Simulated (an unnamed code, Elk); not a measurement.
**Where the states of Mo lie**

```cif
data_structure
_symmetry_space_group_name_H-M 'Im-3m'
_symmetry_Int_Tables_number 229
_cell_length_a 3.1420
_cell_length_b 3.1420
_cell_length_c 3.1420
_cell_angle_alpha 90.000
_cell_angle_beta 90.000
_cell_angle_gamma 90.000
_cell_volume 31.02
loop_
_atom_site_label
_atom_site_type_symbol
_atom_site_symmetry_multiplicity
_atom_site_Wyckoff_symbol
_atom_site_fract_x
_atom_site_fract_y
_atom_site_fract_z
_atom_site_occupancy
Mo1 Mo 2 a 0.00000 0.00000 0.00000 1
```

The runs use the primitive cell with vectors (-1.571, 1.571, 1.571), (1.571, -1.571, 1.571), (1.571, 1.571, -1.571) Å, to which the k mesh refers.

The structure is cubic, space group Im-3m (No. 229). The conventional cell has a = 3.142 Å, b = 3.142 Å, c = 3.142 Å, α = 90.00°, β = 90.00°, γ = 90.00°. Mo (site symmetry m-3m) has 8 Mo at 2.72 Å as nearest neighbours.

The cell is COD entry 9011605, as deposited and not checked against the literature; nothing was relaxed. It is an old determination, and later ones may differ.

The calculation used DFT, PBE, all-electron APW+lo, Dirac cores, scalar-relativistic bands (Elk 11.2.3 with local patches).

Settings: a Γ-centred 13×13×13 k mesh, Fermi–Dirac smearing of 0.0272 eV, R·Kmax = 8 on the mean sphere radius, lmax = 10, no spin polarisation; the unnamed code's LAPW agrees with Elk's plain run of this crystal in finding no gap (where the two part, Elk's levels and gaps are left out).

(1) Which of the resolved shells contributes most within 0.3 eV of the Fermi level?

(2) Where is the centre of the filled Mo d states between -15 eV and the top of the filled states?

(3) Tabulate the density of states.

## Answers

(1) Mo d, with 71 % of all states there; Mo p follows with 5 %.

(2) -2.87 eV from the Fermi level.

(3) States per eV and cell, averaged over 0.6 eV, from -5.5 to 3.5 eV, with energies (bin centres) from the Fermi level; empty bins are left out. The partial columns, the largest 3 alone, are parts inside the muffin-tin spheres by angular momentum, or the part between the spheres (interstitial), summed over atoms of an element.
```
E (eV)  total  Mo d  interstitial  Mo p
  -5.3   0.60  0.23          0.26  0.02
  -4.8   1.27  0.58          0.52  0.04
  -4.2   1.38  0.71          0.52  0.05
  -3.6   1.06  0.67          0.33  0.04
  -3.0   1.69  1.14          0.48  0.06
  -2.4   0.91  0.60          0.25  0.04
  -1.9   1.70  1.03          0.51  0.12
  -1.3   0.79  0.44          0.26  0.07
  -0.7   0.50  0.29          0.15  0.04
  -0.1   0.60  0.40          0.14  0.03
   0.5   1.03  0.79          0.19  0.03
   1.0   1.32  1.07          0.20  0.02
   1.6   1.47  1.26          0.18  0.02
   2.2   1.74  1.53          0.18  0.02
   2.8   1.01  0.84          0.12  0.03
   3.3   0.74  0.61          0.09  0.03
```

Wall time: unnamed code, 8.2 s on one thread of Intel Xeon 6975P-C (Granite Rapids). Time covers all that its run computed. The hosts were shared, and the unnamed code was a development build.
